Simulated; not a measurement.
# CrB2 (P6/mmm): further runs, part 2 of 2

Earlier steps stand in the parts before.

**4. Single point, PBE, collinear spin, ferromagnetic start**

Contents of input.yaml:

```yaml
crystal:
  lattice:
    - [2.97, 0.0, 0.0]
    - [-1.485, 2.5720954492, 0.0]
    - [0.0, 0.0, 3.07]
  atoms:
    - { symbol: Cr, position: [0.0, 0.0, 0.0], spin: 3.0 }
    - { symbol: B, position: [0.6666666667, 0.3333333333, 0.5] }
    - { symbol: B, position: [0.3333333333, 0.6666666667, 0.5] }
hamiltonian:
  xc: pbe
  pseudopotentials: { kind: paw }
magnetization:
  spin_polarized: true
kpoints:
  mp_grid: { grid: [10, 10, 9] }
scf:
  occupations: { method: gaussian, width: 0.025 }
output:
  forces: true
  stress: true
  eigenvalues: true
  write_density: true
  write_potential: true
  elf: true
  volumetric_format: npy
```

Potentials or basis: built-in PAW.

The run is started by

```bash
$ dft run input.yaml --threads 2 --pin off --max-ram 5632MiB --backend cpu --events-out ev --progress --plain --runs-dir out
```

Standard output:

```text
Warning: RAYON_NUM_THREADS=2 ignored (pool sized by the plan → 2); use --threads N
Engine: dft, x86_64-unknown-linux-gnu
Pseudopotentials: kind: paw
Pseudopotential: Cr, paw, valence charge 14, recommended cutoff 420 eV (normal), Cr.paw
Pseudopotential: B, paw, valence charge 3, recommended cutoff 420 eV (normal), B.paw
Functional definition: PBE
  parameter kappa = 0.804
  parameter beta = 0.06672455060314922
  exchange = pbe_x(kappa = kappa, mu = beta*pi^2/3)
  correlation = pbe_c(beta = beta)
Crystal: 3 atoms, lattice volume = 23.452 Å³
Basis set: ecut = 420 eV, 443 PW (Γ), exchange–correlation on 40×40×48 points (8 copies of the dense FFT grid, shifted against one another)
Bands: 16, of which v1, the nominal top of the filled ones, is band 10 counted from 1 (9 counted from 0)
Symmetry: 24 space group operations
Space group: P6/mmm (ITA 191), of the structure as read, at distance tolerance 2.9e-5 Å
Magnetic group: BNS 191.233 (UNI 1463), of the structure as read, at distance tolerance 2.9e-5 Å
k-points: 70 of 900
Non-local potential: Cr, projectors of the file, l = 0: 3, l = 1: 2, l = 2: 3, l = 3: 1
Non-local potential: B, projectors of the file, l = 0: 2, l = 1: 2, l = 2: 1
PAW form: soft (Blöchl's): semilocal exchange-correlation on the pseudo side does not see the compensation charge
PAW one-centre angular grid: Cr, 590 points (default); XC on 64 Gauss nodes
PAW one-centre angular grid: B, 110 points (default); XC on 64 Gauss nodes
Initial density: superposition of atomic densities (chi_scale 0.1, normalization cell)
Starting moments: Σ|m| = 3 μB on 1 of 3 sites
[... 19 lines left out ...]
Absolute magnetization: 1.3670 μB (∫|ρ↑−ρ↓|, with the PAW one-centre terms)
Spin contamination: 0.0173 ħ² per cell (⟨S²⟩ above its minimum at these occupations)
Per-site moments (μB) at R_I (Å): [(1.207467307666119, 0.9493349419585858), (-0.012689136907298778, 0.7073262485354702), (-0.012689136907298806, 0.7073262485354702)]
Free energy (F): -3690.590498 eV
Harris-Foulkes:  -3690.590498 eV  (|F-HF|=1.05e-9)
Internal energy: -3690.589963 eV  (E = F + TS)
E sigma→0 (E₀):  -3690.590231 eV
Entropy (-TS):   -0.000535 eV (-0.178 meV/atom)
Fermi energy:    16.491347 eV
--- Per-component energies (eV) ---
  E_band       = -138.806761
  E_kinetic    = 445.358296
  E_local      = -1464.207056  (includes V_loc(G=0)·N_el)
  E_nonlocal   = 102.182791
  E_hartree    = 640.457339
  E_xc         = -205.745232
  E_vxc        = -256.885945  (∫ρ·V_xc dr)
  E_paw        = -1353.282774  (= ΣΔE_a)
  E_vpaw       = -246.168314  (= ΣTr[D̂ρ^β])
  E_aug_tail   = 0.000403  (compensation charges beyond the density's cutoff)
  E_ewald      = -1855.353730
  E_smearing   = -0.000535  (= −TS)
  E_closure    = 0.000000  (closes the sum)
  Σ components = -3690.590498   (vs F -3690.590498, Δ=0.00e0)
--- Forces (eV/Å), atoms counted from 1 ---
  atom   1  Cr    -0.00000000     0.00000000     0.00000000
  atom   2  B     -0.00000000    -0.00000000     0.00000000
  atom   3  B     -0.00000000     0.00000000    -0.00000000
  max |Σ_I F_I| component: 2.22e-16 eV/Å
--- Stress (GPa, compression-positive) ---
       -3.201257       0.000000      -0.000000
        0.000000      -3.201257      -0.000000
       -0.000000      -0.000000      -6.341168
  P = ⅓ Tr σ = -4.2479 GPa (-42.479 kbar)
--- Band table (eV; the first three rows and the last of 140) ---
  k-point 0 ↑: bands = ["-56.1634", "-27.5894", "-27.4222", "-27.4222", "1.7370", "12.6336", "12.6336", "12.7463", "13.6938", "16.0278", "16.0278", "18.5452", "18.5452", "21.7213", "21.7213", "23.7249"]
  k-point 1 ↑: bands = ["-56.1626", "-27.6008", "-27.4212", "-27.4212", "1.9066", "11.7988", "12.7678", "12.7678", "14.2681", "15.7763", "15.7763", "18.3082", "18.3082", "22.1911", "22.1911", "23.6359"]
  k-point 2 ↑: bands = ["-56.1605", "-27.6293", "-27.4188", "-27.4188", "2.3919", "10.2707", "13.1622", "13.1622", "14.9170", "15.2488", "15.2488", "17.6589", "17.6589", "23.3326", "23.3326", "23.4300"]
  k-point 69 ↓: bands = ["-54.7616", "-26.2769", "-26.2436", "-26.1597", "6.8356", "7.8637", "9.8145", "12.1020", "12.5594", "18.0994", "18.7054", "19.0621", "19.5117", "20.0950", "22.5587", "27.3176"]
```

rho_z.tsv:

```text
# z_ang	rho[e/angstrom^3]	rho_spin[e/angstrom^3]
# format = dft-planar-average/11
# lattice	2.970000000	0.000000000	0.000000000
# lattice	-1.485000000	2.572095449	0.000000000
# lattice	0.000000000	0.000000000	3.070000000
# sites	3
# site	24	0.000000000	0.000000000	0.000000000
# site	5	1.485000000	0.857365150	1.535000000
# site	5	0.000000000	1.714730299	1.535000000
0.000000	2.038367e0	2.053529e-1
0.127917	1.890540e0	1.816088e-1
0.255833	1.522824e0	1.301345e-1
0.383750	1.099388e0	8.492205e-2
0.511667	7.586140e-1	5.927970e-2
0.639583	5.535190e-1	4.367127e-2
[... 16 lines left out ...]
2.814167	1.522824e0	1.301345e-1
2.942083	1.890540e0	1.816088e-1
```

v_z.tsv:

```text
# z_ang	v_es[eV]	v_tot_up[eV]	v_tot_dn[eV]
# format = dft-planar-average/11
# xc	pbe
# density_cutoff_ev	1680
# datasets	Cr=:simpson_from_first_knot:soft	B=:simpson_from_first_knot:soft
# lattice	2.970000000	0.000000000	0.000000000
# lattice	-1.485000000	2.572095449	0.000000000
# lattice	0.000000000	0.000000000	3.070000000
# sites	3
# site	24	0.000000000	0.000000000	0.000000000
# site	5	1.485000000	0.857365150	1.535000000
# site	5	0.000000000	1.714730299	1.535000000
0.000000	3.764055e0	-1.036855e1	-9.711835e0
0.127917	3.992422e0	-9.976751e0	-9.410024e0
0.255833	4.690074e0	-8.856392e0	-8.495591e0
0.383750	5.866844e0	-7.181165e0	-7.000138e0
0.511667	7.399150e0	-5.251439e0	-5.113277e0
0.639583	8.993198e0	-3.439197e0	-3.223955e0
[... 16 lines left out ...]
2.814167	4.690074e0	-8.856392e0	-8.495591e0
2.942083	3.992422e0	-9.976751e0	-9.410024e0
```

Run time: 1.5 s. Hardware: 2 threads of AMD EPYC 9R45 (Zen 5), shared host; peak memory 0.39 GiB.

What came out:

* Free energy: -3690.5905 eV
* Pressure: -4.2 GPa
* Band gap on the k mesh: none (metal or under the smearing width)
* Net moment: 1.28 μB per cell
* Absolute moment: 1.37 μB per cell
* Site moments: Cr +1.21; B -0.01 μB

Levels at points of the mesh, in eV from the Fermi level:
Spin up:
| k point | band 8 | band 9 | band 10 | band 11 | band 12 | band 13 | band 14 | band 15 |
| --- | --- | --- | --- | --- | --- | --- | --- | --- |
| (0.00, 0.00, 0.00) | -3.75 | -2.80 | -0.46 | -0.46 | 2.05 | 2.05 | 5.23 | 5.23 |
| (0.00, -0.50, 0.00) | -4.07 | -3.81 | -0.84 | -0.06 | 0.39 | 3.38 | 5.67 | 7.18 |
Spin down:
```csv
k point,band 7,band 8,band 9,band 10,band 11,band 12
"(0.00, 0.00, 0.00)",-3.41,-2.78,-2.47,0.43,0.43,2.75
"(0.00, -0.50, 0.00)",-4.07,-3.68,-2.81,0.03,1.17,1.93
```

Caveat: a cell with one magnetic atom can't hold antiferromagnetic order, which such compounds often take.

**5. Single point, PBE, collinear spin, ferromagnetic start**

input.yaml: that of step 4 with these lines changed.

```diff
@@ -17,3 +17,3 @@
 scf:
-  occupations: { method: gaussian, width: 0.025 }
+  occupations: { method: gaussian, width: 0.026 }
 output:
@@ -22,5 +22 @@
   eigenvalues: true
-  write_density: true
-  write_potential: true
-  elf: true
-  volumetric_format: npy
```

Potentials or basis: built-in PAW.

The run is started by

```bash
$ dft run input.yaml --threads 2 --pin off --max-ram 5632MiB --backend cpu --events-out ev --progress --plain --runs-dir out
```

Standard output:

```text
Warning: RAYON_NUM_THREADS=2 ignored (pool sized by the plan → 2); use --threads N
[... 9 set-up lines as earlier in the session ...]
Crystal: 3 atoms, lattice volume = 23.452 Å³
Basis set: ecut = 420 eV, 443 PW (Γ), exchange–correlation on 40×40×48 points (8 copies of the dense FFT grid, shifted against one another)
Bands: 16, of which v1, the nominal top of the filled ones, is band 10 counted from 1 (9 counted from 0)
[... 1 set-up line as earlier in the session ...]
[... 43 lines left out ...]
  E_hartree    = 640.455981
  E_xc         = -205.745302
  E_vxc        = -256.886035  (∫ρ·V_xc dr)
  E_paw        = -1353.282534  (= ΣΔE_a)
  E_vpaw       = -246.168186  (= ΣTr[D̂ρ^β])
  E_aug_tail   = 0.000403  (compensation charges beyond the density's cutoff)
  E_ewald      = -1855.353730
  E_smearing   = -0.000579  (= −TS)
  E_closure    = 0.000000  (closes the sum)
  Σ components = -3690.590520   (vs F -3690.590520, Δ=0.00e0)
--- Forces (eV/Å), atoms counted from 1 ---
  atom   1  Cr    -0.00000000    -0.00000000     0.00000000
  atom   2  B      0.00000000     0.00000000     0.00000000
  atom   3  B      0.00000000     0.00000000    -0.00000000
  max |Σ_I F_I| component: 2.04e-16 eV/Å
--- Stress (GPa, compression-positive) ---
       -3.203110       0.000000      -0.000000
        0.000000      -3.203110      -0.000000
       -0.000000      -0.000000      -6.338262
  P = ⅓ Tr σ = -4.2482 GPa (-42.482 kbar)
--- Band table (eV; the first three rows and the last of 140) ---
  k-point 0 ↑: bands = ["-56.1633", "-27.5892", "-27.4222", "-27.4222", "1.7370", "12.6336", "12.6336", "12.7463", "13.6938", "16.0280", "16.0280", "18.5452", "18.5452", "21.7213", "21.7213", "23.7249"]
  k-point 1 ↑: bands = ["-56.1625", "-27.6005", "-27.4212", "-27.4212", "1.9066", "11.7988", "12.7678", "12.7678", "14.2682", "15.7764", "15.7764", "18.3082", "18.3082", "22.1911", "22.1911", "23.6359"]
  k-point 2 ↑: bands = ["-56.1604", "-27.6291", "-27.4188", "-27.4188", "2.3919", "10.2707", "13.1621", "13.1621", "14.9170", "15.2489", "15.2489", "17.6589", "17.6589", "23.3326", "23.3326", "23.4300"]
  k-point 69 ↓: bands = ["-54.7616", "-26.2769", "-26.2437", "-26.1597", "6.8356", "7.8637", "9.8146", "12.1020", "12.5594", "18.0995", "18.7053", "19.0620", "19.5117", "20.0950", "22.5587", "27.3177"]
```

Wall time 1.2 s (2 threads of AMD EPYC 9R45 (Zen 5), shared host); peak memory 0.39 GiB.

Results:

```yaml
Free_energy: -3690.5905 eV
Pressure: -4.2 GPa
Band_gap_on_the_k_mesh: none (metal or under the smearing width)
Net_moment: 1.28 μB per cell
Absolute_moment: 1.37 μB per cell
Site_moments: Cr +1.21; B -0.01 μB
```

Stress tensor (GPa, compression positive):
```
-3.20  0.00  0.00
 0.00 -3.20  0.00
 0.00  0.00 -6.34
```

Levels at points of the mesh, in eV from the Fermi level:
Spin up:
```
            k point  band 7  band 8  band 9  band 10  band 11  band 12  band 13  band 14  band 15  band 16
 (0.00, 0.00, 0.00)   -3.86   -3.74   -2.80    -0.46    -0.46     2.05     2.05     5.23     5.23     7.23
(0.00, -0.50, 0.00)   -4.09   -4.07   -3.81    -0.83    -0.06     0.39     3.38     5.67     7.18     7.41
```
Spin down:
```
            k point  band 5  band 6  band 7  band 8  band 9  band 10  band 11  band 12  band 13  band 14
 (0.00, 0.00, 0.00)  -14.70   -3.41   -3.41   -2.78   -2.47     0.43     0.43     2.75     2.75     5.30
(0.00, -0.50, 0.00)  -10.34  -10.32   -4.07   -3.68   -2.81     0.03     1.17     1.93     3.37     6.14
```

Caveat: a cell with one magnetic atom can't hold antiferromagnetic order, which such compounds often take.

**6. Overview**

| smearing | gap on the mesh (eV) | pressure (GPa) | moment (μB) |
| --- | --- | --- | --- |
| gaussian 0.023 eV | none | -4.2 | 1.28 |
| gaussian 0.024 eV | none | -4.2 | 1.28 |
| gaussian 0.025 eV | none | -4.2 | 1.28 |
| gaussian 0.026 eV | none | -4.2 | 1.28 |

Alike in all rows: task single point; level PBE; potentials or basis built-in PAW; spin collinear, ferromagnetic start; cell as given; k mesh 10 × 10 × 9; cutoff (eV) 420.

Every run on the cell as given and a fine mesh finds a metal.

Caveats: a cell with one magnetic atom can't hold antiferromagnetic order, which such compounds often take.

Total energies depend on the potentials used, so only differences within one code and one set of settings carry meaning.
